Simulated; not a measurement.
Runs of the program on Mo2N. The structure is trigonal, space group R-3m (No. 166). The conventional cell has a = 2.882 Å, b = 2.882 Å, c = 15.006 Å, α = 90.00°, β = 90.00°, γ = 120.00°. Mo (site symmetry 3m) has 3 N at 2.15 Å as nearest neighbours. Around N (site symmetry -3m) lie 6 Mo at 2.15 Å. The cell comes from a database or a generator and needn't be the stable form of this composition.

| task | level | potentials or basis | U | cutoff (eV) | basis error allowed | gap on the mesh (eV) | pressure (GPa) | V0 of scaled cells (Å³/atom) | B0 (GPa) | largest force (eV/Å) |
| --- | --- | --- | --- | --- | --- | --- | --- | --- | --- | --- |
| band structure | r2SCAN | all-electron LAPW, scalar-relativistic | - | 311 | 0.002 eV/atom | - | -1.0 | - | - | 0.01 |
| density of states | PBEsol+U | all-electron LAPW, scalar-relativistic | Mo d U = 4 eV | 311 | 0.002 eV/atom | none | -6.2 | - | - | 0.23 |
| equation of state | r2SCAN | all-electron LAPW, scalar-relativistic | - | - | 0.002 eV/atom | - | - | 11.95 | 330 | - |
| density of states | PBEsol+U | all-electron LAPW, scalar-relativistic | Mo d U = 2 eV | 311 | 0.002 eV/atom | none | -6.9 | - | - | 0.23 |
| density of states | PBEsol+U | all-electron LAPW, scalar-relativistic | Mo d U = 8 eV | 311 | 0.002 eV/atom | none | (c) | - | - | 0.46 |
| density of states | PBEsol+U | all-electron LAPW, scalar-relativistic | Mo d U = 6 eV | 311 | 0.002 eV/atom | none | -4.7 | - | - | (a) |
| density of states | PBEsol | all-electron PAW datasets made for the crystal | - | 380 | - | none | -7.0 | - | - | 0.28 |
| equation of state | LDA | all-electron LAPW, scalar-relativistic | - | - | 0.002 eV/atom | - | - | (b) | (d) | - |
| band structure | LDA | all-electron LAPW, scalar-relativistic | - | 310 | 0.002 eV/atom | - | -12.3 | - | - | 0.38 |
| density of states | PBEsol | all-electron LAPW, scalar-relativistic | - | 311 | 0.002 eV/atom | none | -7.0 | - | - | 0.28 |
| phonons | PBEsol | all-electron LAPW, scalar-relativistic | - | 330 | 0.002 eV/atom | none | - | - | - | 0.28 |
| equation of state | PBEsol | all-electron LAPW, scalar-relativistic | - | - | 0.001 eV/atom | - | - | 11.73 | 338 | - |

Alike in all rows: no spin polarisation; cell as given; k mesh 11 × 11 × 11; smearing fermi-dirac 0.05 eV.

**Question.** Estimate the missing entries.

**Answer.** (a) 0.26; (b) 11.54; (c) -0.9; (d) 355.

Caveats: U is the effective U less J, on atomic orbitals that reach past the spheres (some runs); U without spin polarisation on a metal has little footing (some runs); the cell was scaled at fixed shape and fractional positions, which overstates the stiffness of a crystal with free parameters, most of all of layers and chains (some runs); the program warned that the printed levels may be off, so bands, gaps and densities of states are rough (some runs); a metal's response needs a denser mesh (some runs).

A k mesh can miss the band edges, and the runs leave out spin-orbit coupling on Mo.

A gap of «none» marks a metal or a gap under the smearing width.

Not every run made on this cell is shown here.

Time and hardware: 12 timed runs behind this took 11 s to 6.7 min of wall time each (median 51 s), on 2 threads of Arm Neoverse V1 or Arm Neoverse V2. Of these: LDA band structure (3 atoms), 34 s; r2SCAN band structure (3 atoms), 38 s; LDA equation of state (3 atoms), 4.3 min; PBEsol equation of state (3 atoms), 4.5 min; r2SCAN equation of state (3 atoms), 4.7 min; PBEsol phonon run, 6.7 min. Launch command of the longest: `dft run input.yaml --threads 2 --pin off --max-ram 8192MiB --backend cpu --events-out ev --progress --plain --runs-dir out`. The times give a sense of scale, and aren't a controlled comparison. The hosts were shared with other jobs. The program was a development build.
